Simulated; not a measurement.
# LaTe (Fm-3m): elastic constants with LDA

Aim: the elastic constants of LaTe with LDA.

Program: an electronic-structure code. These are calculated values, not measurements. Logs are shortened: lines on timing, memory, paths and dates and some standing lists are left out, and cuts for length are marked.

## 1. The crystal as given

Symmetry: Fm-3m, No. 225, cubic system. Conventional cell: a = 6.436 Å, b = 6.436 Å, c = 6.436 Å, α = 90.00°, β = 90.00°, γ = 90.00°. La (site symmetry m-3m) is surrounded by 6 Te at 3.22 Å. Te (site symmetry m-3m) has 6 La at 3.22 Å as nearest neighbours.

## 2. Elastic constants, LDA, collinear spin, ferromagnetic start

Contents of input.yaml:

```yaml
crystal:
  lattice:
    - [0.0, 3.218, 3.218]
    - [3.218, 0.0, 3.218]
    - [3.218, 3.218, 0.0]
  atoms:
    - { symbol: La, position_ang: [0.0, 0.0, 0.0], spin: 0.5 }
    - { symbol: Te, position_ang: [3.218, 3.218, 3.218] }
kpoints:
  mp_grid: { grid: [5, 5, 5] }
scf:
  occupations: { method: fermi_dirac, width: 0.01 }
  lower_state_search: "off"
hamiltonian:
  xc: lda
  pseudopotentials:
    kind: all_electron
    lapw: { basis_error: 0.001, small_component_spin: dirac_moment }
magnetization:
  spin_polarized: true
output:
  forces: true
  stress: true
elastic:
  mode: clamped_ion
  stencil: two_point
```

Potentials or basis: all-electron LAPW, Dirac moment of small components.

The run is started by

```console
> dft run input.yaml --threads 2 --pin off --max-ram 6144MiB --backend cpu --events-out ev --progress --plain --runs-dir out
```

The log of the run:

```text
Warning: RAYON_NUM_THREADS=2 ignored (pool sized by the plan → 2); use --threads N
LAPW: plane waves up to 6.775 Å⁻¹, error target 1.0e-3 eV per atom; small_component_spin dirac_moment; Te in spheres of 1.591 Å, 24 of its electrons in bands, Dirac shells []; La in spheres of 1.530 Å, 29 of its electrons in bands, Dirac shells [] (how accurate: hamiltonian.pseudopotentials.lapw.basis_error, Limitations)
Engine: dft, x86_64-unknown-linux-gnu
Pseudopotentials: kind: all_electron
Pseudopotential: La, LAPW, valence charge 29, lapw/all_electron/scalar/gaussian/La, Koelling and Harmon's equation, gaussian nucleus
Pseudopotential: Te, LAPW, valence charge 24, lapw/all_electron/scalar/gaussian/Te, Koelling and Harmon's equation, gaussian nucleus
Functional definition: SPW92
  exchange = slater_x
  correlation = pw_c
Crystal: 2 atoms, lattice volume = 66.648 Å³
Basis set: ecut = 174.87349592445136 eV, 339 PW (Γ), exchange–correlation at level 2
Bands: 33, of which v1, the nominal top of the filled ones, is band 27 counted from 1 (26 counted from 0)
Symmetry: 48 space group operations
Space group: Fm-3m (ITA 225), of the structure as read, at distance tolerance 4.1e-5 Å
Magnetic group: BNS 225.116 (UNI 1618), of the structure as read, at distance tolerance 4.1e-5 Å
k-points: 10 of 125
Non-local potential: La, projectors of the file, none
Non-local potential: Te, projectors of the file, none
Initial density: superposition of atomic densities (chi_scale 0.1, normalization cell, long waves kept (reshape's long-wave potential 0.00 eV rms))
Starting moments: Σ|m| = 0.5 μB on 1 of 2 sites
Initial wavefunctions: plane waves of lowest kinetic energy (no species holds an atomic orbital)
Functional: x = slater, c = lda
iter 1 solved again at ethr=1.84e-4 eV; its pass at ethr=1.00e-1 eV (dr2=9.78e-2 eV) is discarded
SCF iter   1: F=—  HF=-415669.468024 eV  |F-HF|=—  |Δ(HF+E_count)|=         —  Δρ=5.67e-3 (↑4.85e-3 ↓5.67e-3)  dr2=9.79e-2  dr2_m=4.44e-3  M=0.232 μB ∫|m|=0.235 μB  β_m=0.30  ethr=1.84e-4  ⟨swp⟩=3.0  Hψ=4292  notcnv=0
preconditioner: auto → Kerker (q_TF=auto, 2.626 Å⁻¹)  [metal: Δε(μ)=0.014 eV  Ē_g=10.814 eV  σ=0.010 eV  W_gap=0.32  n_scr=14 (ndim 8)  ℏωp=17.6 eV  f_vac=0.000  D(μ)=2.10/eV (n_scr^D=14)]
spin=Collinear: Kerker preconditioning applied to the charge; magnetization (m = ρ↑ − ρ↓) channel mixes plain (no charge-response kernel on spin).
[... 107 lines left out ...]
  E_atoms      = -415656.869405  (free atoms, spherical and without spin; not in F)
  Σ components = -415669.425656   (vs F -415669.425656, Δ=0.00e0)
  Basis errors (estimates in eV, not in F): energy 3.6e-4 per atom: plane waves 3.5e-4 (2.0e-4 summed), levels above the bands 1.7e-61, relativity 4.9e-9, radial functions 1.2e-5, core shells 4.8e-11; eigenvalues (radial functions only) 4.9e-7; not estimated: angular momenta, meshes, grids; target (lapw.basis_error) 1.0e-3; muffin-tin radii Te 1.591 Å, La 1.530 Å
--- Forces (eV/Å), atoms counted from 1 ---
  atom   1  La    -0.00000000    -0.00000000     0.00000000
  atom   2  Te    -0.00000000     0.00000000     0.00000000
  max |Σ_I F_I| component: 5.83e-31 eV/Å
--- Stress (GPa, compression-positive) ---
       -2.562976       0.000000      -0.000000
        0.000000      -2.562976       0.000000
       -0.000000       0.000000      -2.562976
  P = ⅓ Tr σ = -2.5630 GPa (-25.630 kbar)
--- Band table (eV; the first three rows and the last of 20) ---
  k-point 0 ↑: bands = ["-245.3140", "-179.1880", "-179.1880", "-179.1880", "-145.4953", "-95.7158", "-95.7158", "-95.7158", "-83.5704", "-83.5704", "-83.5704", "-83.5647", "-83.5647", "-23.3399", "-23.3399", "-23.3165", "-23.3165", "-23.3165", "-19.5049", "-3.1167", "-3.1167", "-3.1167", "1.5597", "11.6436", "11.6436", "11.6436", "13.9092", "13.9092", "13.9092", "14.5999", "14.5999", "14.9012", "15.3306"]
  k-point 1 ↑: bands = ["-245.3140", "-179.1880", "-179.1880", "-179.1880", "-145.4953", "-95.7158", "-95.7158", "-95.7158", "-83.5704", "-83.5704", "-83.5704", "-83.5647", "-83.5647", "-23.3400", "-23.3400", "-23.3164", "-23.3164", "-23.3164", "-19.4971", "-3.3011", "-3.1207", "-3.1207", "1.9324", "10.3113", "10.9045", "10.9045", "13.9854", "14.3378", "14.3378", "15.0740", "15.0740", "15.1580", "15.3351"]
  k-point 2 ↑: bands = ["-245.3140", "-179.1880", "-179.1880", "-179.1880", "-145.4953", "-95.7158", "-95.7158", "-95.7158", "-83.5704", "-83.5704", "-83.5704", "-83.5647", "-83.5647", "-23.3402", "-23.3402", "-23.3163", "-23.3161", "-23.3161", "-19.4845", "-3.5634", "-3.1271", "-3.1271", "2.5524", "8.9054", "10.1602", "10.1602", "14.4967", "14.9374", "14.9374", "15.2030", "15.2030", "15.2911", "15.3425"]
  k-point 9 ↓: bands = ["-245.2883", "-179.1620", "-179.1620", "-179.1620", "-145.4934", "-95.7138", "-95.7138", "-95.7138", "-83.5440", "-83.5440", "-83.5440", "-83.5373", "-83.5373", "-23.3396", "-23.3374", "-23.3135", "-23.3131", "-23.3128", "-19.4306", "-3.3607", "-3.2322", "-3.1637", "2.2561", "9.7647", "10.3846", "10.6288", "14.0047", "14.8320", "15.1376", "15.1428", "15.2204", "15.3251", "15.3335"]
--- Elastic constants: 2 strain directions × 2 members + reference (group order 48) ---
  dense FFT box of the reference and of every strained cell: 20×20×20
  strains applied: 11, 23; error gains: componentwise 1.00 (the most a stress slope's error grows in a printed constant), spectral 1.73 (1 for all six strains in a standard setting)
  C = ∂σ_k/∂η_j (tension-positive GPa; Voigt order 11 22 33 23 13 12):
       116.344     22.235     22.235      0.000      0.000     -0.000
        22.235    116.344     22.235     -0.000     -0.000      0.000
        22.235     22.235    116.344     -0.000     -0.000      0.000
         0.000     -0.000     -0.000      3.793      0.000      0.000
        -0.000     -0.000      0.000     -0.000      3.793      0.000
         0.000     -0.000      0.000     -0.000     -0.000      3.793
  reference stress σ⁰ (GPa):      2.563      2.563      2.563     -0.000      0.000     -0.000
  no Pulay correction (none for the plane-wave cutoff is built on LAPW): the batch's stresses and constants are at fixed plane waves
  C* (energy form; C + prestress term) asymmetry max|C*_kj − C*_jk| = 1.066e-14 GPa — a small one proves nothing (zero by symmetry where the batch's group is 432, −43m or m−3m); a large one is finite-difference/SCF noise where every solve meets its electron count
  moduli (Voigt/Reuss/Hill, GPa): K = 53.60/53.60/53.60   G = 21.10/6.00/13.55   E = 37.49   ν = 0.383
  mechanically stable: yes (min eigenvalue of sym C = 3.79 GPa)
  where every solve meets its electron count the energy-path curvature estimates C_jj along a normal strain and C_jj − ¼(σ⁰_aa + σ⁰_bb) along a shear (ab), closely only under elastic.basis: deformed
  strain η (Voigt 11):  stress-route row diagonal C_11 = 116.34 GPa, energy-path curvature d²(F+E_count)/dδ²/Ω₀ = 117.19 GPa
         δ    σ_11 (GPa)             F (eV)   n_scf  n_hpsi   n_pw
    -2.000e-3       2.3283     -415669.4276897      10   46543    359
     2.000e-3       2.7937     -415669.4234263      12   53152    359
  strain η (Voigt 23):  stress-route row diagonal C_44 = 3.79 GPa, energy-path curvature d²(F+E_count)/dδ²/Ω₀ = 2.44 GPa
         δ    σ_23 (GPa)             F (eV)   n_scf  n_hpsi   n_pw
    -2.000e-3      -0.0076     -415669.4256535       9   64758    359
     2.000e-3       0.0076     -415669.4256535       9   64777    359
```

Run time: 46 s. Hardware: 2 threads of Intel Xeon Platinum 8259CL at 2.50GHz (Skylake/Cascade Lake), shared host; peak memory 0.46 GiB.

Results:

```
Free energy                                 : -415669.4257 eV
Pressure                                    : -2.6 GPa
Band gap on the k mesh                      : none (metal or under the smearing width)
Net moment                                  : 0.21 μB per cell
Absolute moment                             : 0.21 μB per cell
Site moments                                : La +0.09; Te +0.03 μB
Clamped-ion elastic constants C11, C12, C44 : 116, 22, 4 GPa
Voigt bulk modulus                          : 54 GPa
```

Levels at points of the mesh, in eV from the Fermi level:
Spin up:
```tsv
k point	band 25	band 26	band 27	band 28	band 29	band 30
(0.00, 0.00, 0.00)	-2.33	-2.33	-0.06	-0.06	-0.06	0.63
```
Spin down:
```csv
k point,band 24,band 25,band 26,band 27,band 28,band 29
"(0.00, 0.00, 0.00)",-2.30,-2.30,-2.30,0.01,0.01,0.01
```

Elastic tensor in Voigt notation (GPa, ions clamped, in the Cartesian axes of the cell as first typed):
```
116  22  22   0   0   0
 22 116  22   0   0   0
 22  22 116   0   0   0
  0   0   0   4   0   0
  0   0   0   0   4   0
  0   0   0   0   0   4
```

Caveat: the k mesh is thin for a metal, which can move the energy by tens of meV per atom; a metal's response needs a denser mesh; elastic constants of metals need much finer meshes, so these are rough.
